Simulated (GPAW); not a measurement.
Runs of GPAW 26.7.0 on ZnS (Wurtzite-2H). It takes space group P6_3mc (No. 186, hexagonal). Conventional cell: a = 3.811 Å, b = 3.811 Å, c = 6.234 Å, α = 90.00°, β = 90.00°, γ = 120.00°. Zn (site symmetry 3m) is surrounded by 4 S at 2.31 to 2.40 Å. S (site symmetry 3m) is surrounded by 4 Zn at 2.31 to 2.40 Å. 

| task | level | potentials or basis | cell | optimizer | fmax | max steps | target pressure | band path | gap on the mesh (eV) | pressure (GPa) | largest force (eV/Å) |
| --- | --- | --- | --- | --- | --- | --- | --- | --- | --- | --- | --- |
| relaxation of cell and atoms | revPBE+D4 | the program's PAW data sets (release 1.2.1) made for this functional, pw | relaxed to 2 GPa | FIRE | 0.01 eV/Å | 60 | 2 GPa | - | 2.50 | 2.0 | - |
| relaxation of cell and atoms | SCAN | GPAW PAW data sets (gpaw-data 1.2.1), pw | relaxed | BFGS | 0.01 eV/Å | 100 | - | - | 2.76 | 0.0 | 0.01 |
| band structure | RPBE | the program's PAW data sets (release 1.2.1) made for this functional, pw | as given | - | - | - | - | GMKGALHA,LM,KH | (a) | 5.3 | 0.34 |
| band structure | optPBE-vdW | GPAW PAW data sets (gpaw-data 1.2.1), pw | as given | - | - | - | - | GMKGALHA,LM,KH | (b) | - | 0.35 |

Alike in all rows: no spin polarisation; k mesh 6 × 6 × 3; cutoff (eV) 600; smearing fermi-dirac 0.05 eV.

Question: Fill in the values left out.

Answer: (a) 2.41; (b) 2.34.

Caveats: the real-space grid changes only in steps as the cell moves (some runs); the PAW data sets were made with another functional, which shifts forces and pressure a little (some runs).

Wall time of the runs with 4 atoms in the input: RPBE band structure, 2.5 min; optPBE-vdW band structure, 3.4 min; revPBE+D4 cell relaxation, 17 min; SCAN cell relaxation, 30 min. They ran on one thread of various Arm Neoverse processors. The times give a sense of scale, and aren't a controlled comparison. The hosts were shared with other jobs, which can slow a run.
